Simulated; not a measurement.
# Vacancy hop by nudged elastic band: ScTe

The command:

```bash
dft run input.yaml --threads 4 --pin off --max-ram 8192MiB --backend cpu --events-out ev --progress --plain --runs-dir out
```

The input file (plane waves):

```yaml
crystal:
  lattice:
    - [8.26310963, 5.8e-07, 0.0]
    - [-4.13155532, 7.15606257, 0.0]
    - [0.0, 0.0, 6.750609]
  atoms:
    - { symbol: Sc, position: [0.00129516, -0.00083892, -0.00256627] }
    - { symbol: Sc, position: [0.00363599, 0.00323879, 0.50037856] }
    - { symbol: Te, position: [0.16464168, 0.33103121, 0.25429055] }
    - { symbol: Te, position: [0.3303049, 0.16864876, 0.74834537] }
    - { symbol: Sc, position: [-0.00115197, 0.50087963, -0.00313633] }
    - { symbol: Sc, position: [0.0025385, 0.50027863, 0.49718666] }
    - { symbol: Te, position: [0.17068462, 0.83287438, 0.24826666] }
    - { symbol: Te, position: [0.32756355, 0.66154796, 0.74917364] }
    - { symbol: Sc, position: [0.49684314, 0.00141336, -0.00206374] }
    - { symbol: Sc, position: [0.49917056, -0.00250845, 0.5008779] }
    - { symbol: Te, position: [0.66515057, 0.33135948, 0.25635182] }
    - { symbol: Te, position: [0.83571777, 0.16873451, 0.74881486] }
    - { symbol: Sc, position: [0.4992183, 0.502204, -0.00175826] }
    - { symbol: Sc, position: [0.50137376, 0.5021016, 0.50275486] }
    - { symbol: Te, position: [0.83593144, 0.66733532, 0.74808343] }
kpoints:
  mp_grid: { grid: [2, 2, 2] }
magnetization:
  spin_polarized: false
scf:
  occupations: { method: fermi_dirac, width: 0.1 }
hamiltonian:
  pseudopotentials: { kind: paw }
  xc: pbe
basis:
  ecutwfc: 420
neb:
  images: 3
  relax_end_points: true
  climbing: true
  f_tol: 0.1
  max_iterations: 40
  order_check: false
  final_atoms:
    - { symbol: Sc, position: [0.00129516, -0.00083892, -0.00256627] }
    - { symbol: Sc, position: [0.00363599, 0.00323879, 0.50037856] }
    - { symbol: Te, position: [0.16464168, 0.33103121, 0.25429055] }
    - { symbol: Te, position: [0.3303049, 0.16864876, 0.74834537] }
    - { symbol: Sc, position: [-0.00115197, 0.50087963, -0.00313633] }
    - { symbol: Sc, position: [0.0025385, 0.50027863, 0.49718666] }
    - { symbol: Te, position: [0.17068462, 0.83287438, 0.24826666] }
    - { symbol: Te, position: [0.32756355, 0.66154796, 0.74917364] }
    - { symbol: Sc, position: [0.49684314, 0.00141336, -0.00206374] }
    - { symbol: Sc, position: [0.49917056, -0.00250845, 0.5008779] }
    - { symbol: Te, position: [0.66462716, 0.83044395, 0.24620801] }
    - { symbol: Te, position: [0.83571777, 0.16873451, 0.74881486] }
    - { symbol: Sc, position: [0.4992183, 0.502204, -0.00175826] }
    - { symbol: Sc, position: [0.50137376, 0.5021016, 0.50275486] }
    - { symbol: Te, position: [0.83593144, 0.66733532, 0.74808343] }
```

Origin of the cell: a database entry, scaled a little.

The cell is 2×2×1 cells of ScTe with one Te taken out; atom 11 (Te) hops into the empty site, 4.13 Å away before the end points are relaxed. All atoms were shaken by about 0.02 Å first.

Output (shortened):

```
Warning: neb: disabling space-group detection — the band's intermediate images generally break the endpoint symmetry, so no spatial operation reduces the k-mesh or symmetrises the density, ex […]
Pseudopotentials: kind: paw
Pseudopotential: Sc, paw, valence charge 11, recommended cutoff 420 eV (normal), Sc.paw
Pseudopotential: Te, paw, valence charge 16, recommended cutoff 420 eV (normal), Te.paw
Functional definition: PBE
  exchange = pbe_x(kappa = kappa, mu = beta*pi^2/3)
  correlation = pbe_c(beta = beta)
parallel-image band execution: 3 concurrent image workers
NEB image 0
Crystal: 15 atoms, lattice volume = 399.173 Å³
Basis set: ecut = 420 eV, 7745 PW (Γ), exchange–correlation on 120×120×96 points (8 copies of the dense FFT grid, shifted against one another)
Bands: 120, of which v1, the nominal top of the filled ones, is band 100 counted from 1 (99 counted from 0)
[… 6 lines left out …]
Initial density: superposition of atomic densities (neutral atoms: chi_scale 0, normalization atom), corrected by the library's trained network
Functional: x = pbe(κ = 0.804, μ = 0.219515), c = pbe(β = 0.066725)
SCF iter   1: F=—  HF=-65961.153571 eV  Δρ=2.85e-3  dr2=1.13e-1
SCF iter   2: F=—  HF=-65961.140244 eV  Δρ=1.93e-3  dr2=6.60e-2
SCF iter   3: F=—  HF=-65961.129209 eV  Δρ=7.66e-4  dr2=9.60e-3
[… 3 lines left out …]
SCF iter   7: F=—  HF=-65961.126256 eV  Δρ=1.69e-5  dr2=1.56e-6
SCF iter   8: F=—  HF=-65961.126256 eV  Δρ=4.28e-6  dr2=1.49e-7
SCF iter   9: F=-65961.126256 eV  HF=-65961.126256 eV  Δρ=1.40e-6  dr2=2.17e-8
NEB iter   1: max|band force component| = 1.759e1 eV/Å  barrier→ = 10.7579 eV  barrier← = 10.7438 eV  Δτ_max = 0.1984 Å  (56 SCF iters)
NEB iter   2: max|band force component| = 8.763e0 eV/Å  barrier→ = 5.2235 eV  barrier← = 5.2094 eV  Δτ_max = 0.1957 Å  (28 SCF iters)
NEB iter   3: max|band force component| = 4.339e0 eV/Å  barrier→ = 3.1039 eV  barrier← = 3.0898 eV  Δτ_max = 0.1786 Å  (26 SCF iters)
NEB iter   4: max|band force component| = 1.222e0 eV/Å  barrier→ = 2.3980 eV  barrier← = 2.3840 eV  Δτ_max = 0.1514 Å  (25 SCF iters)
NEB iter   5: max|band force component| = 7.732e-1 eV/Å  barrier→ = 2.2671 eV  barrier← = 2.2530 eV  Δτ_max = 0.0792 Å  (24 SCF iters)
NEB iter   6: max|band force component| = 3.787e-1 eV/Å  barrier→ = 2.1969 eV  barrier← = 2.1828 eV  CI = image 2  Δτ_max = 0.0884 Å  (22 SCF iters)
NEB iter   7: max|band force component| = 1.954e-1 eV/Å  barrier→ = 2.1745 eV  barrier← = 2.1604 eV  CI = image 2  Δτ_max = 0.0336 Å  (22 SCF iters)
NEB iter   8: max|band force component| = 7.827e-2 eV/Å  barrier→ = 2.1653 eV  barrier← = 2.1512 eV  CI = image 2  Δτ_max = 0.0000 Å  (20 SCF iters)
--- NEB band (5 images, 8 band iterations, 223 SCF iterations, 85 more in tests of the images' electronic states and relaxations of end points) ---
  forward barrier  = 2.165269 eV
  backward barrier = 2.151186 eV
  lagrangian_above_aufbau_ev (what the smearing adds, to first order; not taken off the barriers): saddle image -0.298899 eV, end points -0.273056 and -0.238088 eV
  climbing image's point = of an order that was not read
  energies are F+E_penalty+E_count in eV, relative to image 0
  image     s (Å)  Δ vs image 0  max|band force component| (eV/Å)
      0    0.0000      0.000000                                 —
      1    1.1798      1.293034                          3.666e-2
  *   2    2.3594      2.165269                          7.827e-2
      3    3.5854      1.227198                          2.692e-2
      4    4.8116      0.014083                                 —
```

The converged band:

| image | path over all atoms (Å) | ΔF (eV) | Te x | y | z (Å) |
| --- | --- | --- | --- | --- | --- |
| 0 | 0.00 | 0.000 | 4.14 | 2.39 | 1.74 |
| 1 | 1.18 | 1.293 | 3.92 | 3.36 | 1.75 |
| 2 | 2.36 | 2.165 | 3.61 | 4.47 | 1.68 |
| 3 | 3.59 | 1.227 | 2.77 | 5.33 | 1.60 |
| 4 | 4.81 | 0.014 | 2.08 | 5.97 | 1.68 |

Relaxed start, forces in eV/Å:

```xyz
15
Lattice="8.263 0.000 0.000 -4.132 7.156 0.000 0.000 0.000 6.751" Properties=species:S:1:pos:R:3:forces:R:3 pbc="T T T" image=0
Sc    0.104    0.061   -0.009   -0.001   -0.001   -0.001
Sc   -0.208   -0.119    3.293   -0.004   -0.002   -0.001
Te   -0.008    2.390    1.739    0.000    0.000   -0.001
Te    2.065    1.193    4.889    0.000    0.000    0.003
Sc   -2.066    3.579    0.019    0.000    0.000    0.005
Sc   -2.066    3.579    3.431    0.000    0.000   -0.005
Te   -2.066    5.956    1.739    0.000   -0.001   -0.001
Te    0.026    4.787    5.125    0.000    0.000    0.002
Sc    4.026    0.061   -0.009    0.001   -0.001    0.000
Sc    4.338   -0.119    3.293    0.004   -0.002   -0.001
Te    4.138    2.390    1.739    0.000    0.000    0.000
Te    6.197    1.163    5.125    0.000    0.001    0.002
Sc    2.065    3.457   -0.009    0.000    0.002   -0.001
Sc    2.065    3.818    3.293    0.000    0.004   -0.001
Te    4.104    4.787    5.125    0.001    0.000    0.002
```

Highest image (2), forces in eV/Å:

```xyz
15
Lattice="8.263 0.000 0.000 -4.132 7.156 0.000 0.000 0.000 6.751" Properties=species:S:1:pos:R:3:forces:R:3 pbc="T T T" image=2
Sc    0.079   -0.131    0.022   -0.006   -0.024    0.029
Sc   -0.172   -0.212    3.252    0.020   -0.030   -0.024
Te   -0.146    2.297    1.687    0.044    0.031   -0.003
Te    2.082    1.058    4.872   -0.011    0.046   -0.011
Sc   -2.328    3.546    0.117    0.012    0.014    0.013
Sc   -2.164    3.679    3.343    0.001    0.011   -0.027
Te   -1.790    6.114    1.692    0.029    0.027    0.008
Te   -0.112    4.859    5.231    0.018   -0.030    0.002
Sc    4.215    0.296    0.004   -0.007   -0.005   -0.020
Sc    4.431   -0.048    3.366    0.001   -0.016    0.017
Te    3.612    4.470    1.677   -0.018   -0.002   -0.039
Te    6.306    1.250    5.072   -0.002    0.003    0.000
Sc    1.890    3.285   -0.109   -0.002    0.016    0.079
Sc    1.737    3.592    3.463   -0.049   -0.048   -0.011
Te    4.040    4.714    5.059   -0.030    0.009   -0.011
```

Relaxed end, forces in eV/Å:

```xyz
15
Lattice="8.263 0.000 0.000 -4.132 7.156 0.000 0.000 0.000 6.751" Properties=species:S:1:pos:R:3:forces:R:3 pbc="T T T" image=4
Sc    0.002    0.003   -0.033   -0.007    0.002    0.005
Sc   -0.001    0.000    3.392    0.000   -0.005   -0.003
Te   -0.002    2.368    1.681    0.004   -0.005   -0.004
Te    2.094    1.210    5.053   -0.012   -0.011   -0.002
Sc   -2.098    3.559    0.022   -0.012   -0.002    0.018
Sc   -2.090    3.567    3.342   -0.008   -0.010   -0.012
Te   -2.082    5.972    1.680   -0.006    0.006   -0.004
Te   -0.002    4.770    5.062    0.002    0.004   -0.002
Sc    4.130    0.036    0.022    0.002    0.010    0.015
Sc    4.132    0.022    3.342    0.000    0.013   -0.014
Te    2.082    5.973    1.677    0.002    0.008    0.003
Te    6.168    1.209    5.053    0.014   -0.009    0.003
Sc    2.093    3.560    0.022    0.014   -0.008    0.015
Sc    2.089    3.567    3.342    0.005   -0.005   -0.016
Te    4.130    4.740    5.056    0.001    0.011   -0.002
```

Barrier of this path: 2.17 eV forwards, 2.15 eV backwards, after 8 band iterations.

Caveats: no spin-orbit coupling, though heavy elements are present; the k mesh is coarse if the cell is a metal; a small cell with a neutral vacancy and no spin, whose shape can make like sites unlike; the cell is held at a rescaled volume, and strain moves barriers; the hop was drawn among near neighbours and need not be the easiest path; few images and a loose tolerance, and neither the top nor the ends were tested for their order.

The run took 3.7 min on 4 threads of Arm Neoverse V2, with other jobs on the host, peak memory 2.2 GiB, from the program's own first density.
